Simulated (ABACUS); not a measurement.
## TlCl under changes of volume

One of the cells (33.372 Å³/atom); the others are scaled copies at fixed shape and fractional positions:

```
Tl Cl
1.0
     0.00000    3.21955    3.21955
     3.21955    0.00000    3.21955
     3.21955    3.21955    0.00000
Tl Cl
1 1
Direct
  0.00000 0.00000 0.00000
  0.50000 0.50000 0.50000
```

The cell comes from a database or a generator and needn't be the stable form of this composition.

```yaml
Program: ABACUS 3.10.1
Functional: PBE
Potentials_or_basis: PseudoDojo NC SR 0.4.1 PBE standard
Cutoff: 1361 eV
Density_cutoff: 5442 eV
Basis: TZDP LCAO (the cutoffs set its grid)
k_mesh: 7 × 7 × 7
Occupations: fermi-dirac, width 0.05 eV
Spin: no spin polarisation
```

```tsv
volume (Å³/atom)	energy over the lowest point (meV/atom)	pressure (GPa)	gap on the mesh (eV)
31.370	24.59	2.5	2.57
32.037	15.49	1.9	2.63
32.705	8.74	1.4	2.69
33.372	4.01	0.9	2.75
34.040	1.19	0.5	2.80
34.707	0.00	0.1	2.85
35.375	?	?	?
```

Problem. What does the run at 35.375 Å³/atom give?

Solution. Energy over the lowest point 0.23 meV/atom; pressure -0.2 GPa; gap on the mesh 2.90 eV.

Worked out: A Birch-Murnaghan fit of order 3 (a polynomial in V^(-2/3)) to the other rows has its minimum at 34.89 Å³/atom, just outside them, with B0 = V·E''(V) = 18.1 GPa and B' = 4.8. It gives 0.31 meV/atom at 35.375 Å³/atom, against the run's 0.23, and -dE/dV = -0.2 GPa, against -0.2. A straight line through the other rows of the gap, of slope 2.79 eV per unit of ln V (its deformation potential), extrapolates to 2.91 eV, against the run's 2.90.

Energies are extrapolated to zero smearing.

Caveats: the atomic orbitals were generated for these runs and aren't a published set; spin-orbit coupling is left out, which as a rule narrows the gap of such compounds by several tenths of an eV; an odd mesh through Γ misses points on the zone boundary, where band edges often lie; the basis of atomic orbitals isn't converged, which shifts pressures, moduli and gaps.

Cost: 7 timed runs behind this (PBE equation of state; inputs of 2 atoms) needed 7.6 to 8.1 s of wall time each (median 7.8 s), on 4 MPI ranks of AMD EPYC 7B13 (Zen 3). Launch command: `OMP_NUM_THREADS=1 mpirun -np 4 abacus > log`. The hosts were shared with other jobs.
